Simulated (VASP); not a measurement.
CeAs:

```xyz
2
Lattice="0.0000 3.0300 3.0300 3.0300 0.0000 3.0300 3.0300 3.0300 0.0000" Properties=species:S:1:pos:R:3 pbc="T T T"
Ce    0.0000    0.0000    0.0000
As    3.0300    3.0300    3.0300
```

| Item | Value |
| --- | --- |
| Program | VASP 6.6.1 |
| Task | single point |
| Functional | PBE |
| Potentials or basis | VASP PAW PBE potentials, release 64 (Ce, As) |
| Cutoff | 520 eV |
| k mesh | 8 × 8 × 8 |
| Occupations | fermi-dirac, width 0.05 eV |
| Spin | collinear spin, ferromagnetic start |
| Starting moments | [1.0, 0.0] μB |

On this cell: pressure -2.0 GPa; largest force zero by symmetry; net moment 0.80 μB per cell; site moments Ce +0.74; As -0.03 μB; band gap on the k mesh none (metal or under the smearing width).

The same run follows on a disturbed copy (atoms moved at random, drawn with an rms of 0.05 Å):

```xyz
2
Lattice="0.0000 3.0300 3.0300 3.0300 0.0000 3.0300 3.0300 3.0300 0.0000" Properties=species:S:1:pos:R:3 pbc="T T T"
Ce    0.0228    0.0121    0.0202
As    3.0367    3.0096    3.0638
```

Problem. What changes?

Solution. The energy (extrapolated to zero smearing) moves by +1.7 meV/atom; pressure -2.0 GPa; largest force 0.176 eV/Å; net moment 0.80 μB per cell; site moments Ce +0.74; As -0.03 μB; band gap on the k mesh none (metal or under the smearing width).

Forces on the atoms (eV/Å):
```
Ce  -0.073 -0.148  0.062
As   0.073  0.148 -0.062
```

Caveats: the magnetic or orbital state may not be the lowest; spin-orbit coupling is left out, which moves the levels of the heavy elements; without U or exact exchange the f levels are misplaced, which can close gaps and shift moments and volumes.

Time and hardware: of two timed runs behind this (PBE single point; inputs of 2 atoms), the shorter took 77 s of wall time and the longer 10 min, on one MPI rank of Intel Xeon Platinum 8488C (Sapphire Rapids). Launch command: `mpirun -np 1 vasp_std > vasp.out`. The hosts were shared with other jobs.
